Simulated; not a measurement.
Input and command of a calculation (plane waves; scalar-relativistic PAW potentials unless the input names others):

```yaml
crystal:
  lattice:
    - [4.7117317749, 0.0, 0.0]
    - [0.0, 4.7117317749, 0.0]
    - [0.0, 0.0, 4.7117317749]
  atoms:
    - { symbol: Be, position: [0.8461152471, 0.8461152471, 0.8461152471] }
    - { symbol: Be, position: [0.6538847529, 0.1538847529, 0.3461152471] }
    - { symbol: Be, position: [0.3461152471, 0.6538847529, 0.1538847529] }
    - { symbol: Be, position: [0.1538847529, 0.3461152471, 0.6538847529] }
    - { symbol: Au, position: [0.1548561807, 0.1548561807, 0.1548561807] }
    - { symbol: Au, position: [0.3451438193, 0.8451438193, 0.6548561807] }
    - { symbol: Au, position: [0.6548561807, 0.3451438193, 0.8451438193] }
    - { symbol: Au, position: [0.8451438193, 0.6548561807, 0.3451438193] }
basis:
  ecutwfc: 420
  xc_grid: 1
kpoints:
  mp_grid: { grid: [8, 8, 8] }
hamiltonian:
  xc: revpbe
scf:
  occupations: { method: gaussian, width: 0.1 }
output:
  forces: true
  eigenvalues: true
  stress: true
```

```bash
dft run input.yaml --threads 2 --pin off --max-ram 5120MiB --backend cpu --events-out ev --progress --plain --runs-dir out
```

Abridged log:
```
Basis set: ecut = 420 eV, 2007 PW (Γ)
Bands: 51, of which v1, the nominal top of the filled ones, is band 42 counted from 1 (41 counted from 0)
Symmetry: 12 space group operations
k-points: 45 of 512 (time reversal used)
SCF iter   1: F=—  HF=-53012.494656 eV  |F-HF|=—  |Δ(HF+E_count)|=         —  Δρ=3.27e-3  dr2=8.24e-3  ethr=1.77e-3  ⟨swp⟩=7.0  Hψ=9336  notcnv=0  defer=29
SCF iter   2: F=—  HF=-53012.493580 eV  |F-HF|=—  |Δ(HF+E_count)|=   1.08e-3  Δρ=1.75e-3  dr2=1.73e-3  ethr=9.81e-6  ⟨swp⟩=2.4  Hψ=3475  notcnv=0  defer=35
SCF iter   3: F=—  HF=-53012.493874 eV  |F-HF|=—  |Δ(HF+E_count)|=   2.93e-4  Δρ=5.47e-4  dr2=2.50e-4  ethr=2.06e-6  ⟨swp⟩=2.3  Hψ=3332  notcnv=0  defer=35
SCF iter   4: F=—  HF=-53012.493877 eV  |F-HF|=—  |Δ(HF+E_count)|=   2.91e-6  Δρ=9.82e-5  dr2=7.69e-6  ethr=2.97e-7  ⟨swp⟩=2.0  Hψ=3328  notcnv=0  defer=35
SCF iter   5: F=—  HF=-53012.493900 eV  |F-HF|=—  |Δ(HF+E_count)|=   2.28e-5  Δρ=1.63e-5  dr2=2.11e-7  ethr=9.16e-9  ⟨swp⟩=2.0  Hψ=3336  notcnv=0  defer=35
SCF iter   6: F=-53012.493900 eV  HF=-53012.493900 eV  |F-HF|=1.86e-9  |Δ(HF+E_count)|=   2.03e-8  Δρ=3.23e-6  dr2=9.43e-9  ethr=1.19e-10  ⟨swp⟩=9.0  Hψ=9345  notcnv=0
SCF 1 converged in 6 iterations: F = -53012.493900 eV  dr2 = 9.43e-9
SCF converged after 6 iterations
Free energy (F): -53012.493900 eV
Harris-Foulkes:  -53012.493900 eV  (|F-HF|=1.86e-9)
Internal energy: -53012.484274 eV  (E = F + TS)
E sigma→0 (E₀):  -53012.489087 eV
Entropy (-TS):   -0.009625 eV (-1.203 meV/atom)
Fermi energy:    16.339839 eV
--- Forces (eV/Å), atoms counted from 1 ---
  atom   1  Be     0.00290527     0.00290527     0.00290527
  atom   2  Be    -0.00290527    -0.00290527     0.00290527
  atom   3  Be     0.00290527    -0.00290527    -0.00290527
  atom   4  Be    -0.00290527     0.00290527    -0.00290527
  atom   5  Au     0.00686395     0.00686395     0.00686395
  atom   6  Au    -0.00686395    -0.00686395     0.00686395
  atom   7  Au     0.00686395    -0.00686395    -0.00686395
  atom   8  Au    -0.00686395     0.00686395    -0.00686395
--- Stress (GPa, compression-positive) ---
        2.420845       0.000000       0.000000
        0.000000       2.420845       0.000000
        0.000000       0.000000       2.420845
  P = ⅓ Tr σ = 2.4208 GPa (24.208 kbar)
```

Apart from outputs and empty bands, the input differs from a reference run on usual settings in hamiltonian.xc: "pbe" → "revpbe"; basis.xc_grid: not typed → 1. The reference, at the same geometry, gave pressure 0.00 GPa, largest force 0.000 eV/Å, no gap on the mesh. This run converged in 6 SCF iterations with a total energy on another zero, pressure 2.42 GPa, largest force 0.012 eV/Å, no gap on the mesh.

It took 7.2 s on 2 threads of Arm Neoverse V2, on a shared host, peak memory 0.42 GiB.